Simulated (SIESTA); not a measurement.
## ZrSeS in SIESTA: the effect of functional

ZrSeS, a slab with vacuum:

```xyz
6
Lattice="3.7500 0.0000 0.0000 -1.8750 3.2476 0.0000 0.0000 0.0000 24.2321" Properties=species:S:1:pos:R:3 pbc="T T T"
Se    0.0000    2.1651    7.5000
Zr    1.8750    1.0825    9.1156
S     0.0000    0.0000   10.4973
Se    0.0000    2.1651   13.7348
Zr    1.8750    1.0825   15.3505
S     0.0000    0.0000   16.7321
```

Alike in all runs:

```yaml
Program: SIESTA 5.4.2
Task: single point
Basis: DZP (energy shift 0.003 Ry; two zetas on semicore shells)
Grid_cutoff: 800 Ry
Energy_shift: 0.003 Ry
k_mesh: 8 × 8 × 1
Occupations: fermi-dirac, width 0.05 eV
Spin: no spin polarisation
```

```csv
functional,potentials or basis,gap on the mesh (eV),largest force (eV/Å)
LDA,PseudoDojo 0.4 standard (LDA files),0.47,0.28
PBEsol,PseudoDojo 0.4 standard (PBEsol files),0.52,0.29
AM05,PseudoDojo 0.4 standard (PBEsol files),0.54,0.28
WC,PseudoDojo 0.4 standard (PBEsol files),0.52,0.30
PW91,PseudoDojo 0.4 standard (PBE files),?,?
revPBE,PseudoDojo 0.4 standard (PBE files),0.62,0.66
RPBE,PseudoDojo 0.4 standard (PBE files),0.62,0.72
BLYP,PseudoDojo 0.4 standard (PBE files),0.54,0.70
```

Task: What does the run with functional PW91 give?

Result: gap on the mesh 0.55 eV; largest force 0.48 eV/Å.

Caveats: the basis of atomic orbitals isn't converged, which shifts pressures, moduli and gaps; the potentials were made for another functional, which shifts forces and pressure (some runs).

A k mesh can miss the band edges.

Runs at the PBE level aren't shown here.

Timing: 8 timed runs behind this (inputs of 6 atoms) needed 3.8 to 4.2 min of wall time each (median 4.1 min), on one thread of Arm Neoverse N1. Among them: LDA single point, 3.8 min; WC single point, 4 min; revPBE single point, 4.1 min; AM05 single point, 4.1 min; RPBE single point, 4.2 min; BLYP single point, 4.2 min. Launch command of the longest: `siesta ZrSeS.fdf > ZrSeS.out 2>&1`. This isn't a like-for-like benchmark. The hosts were shared, so the times are rough.
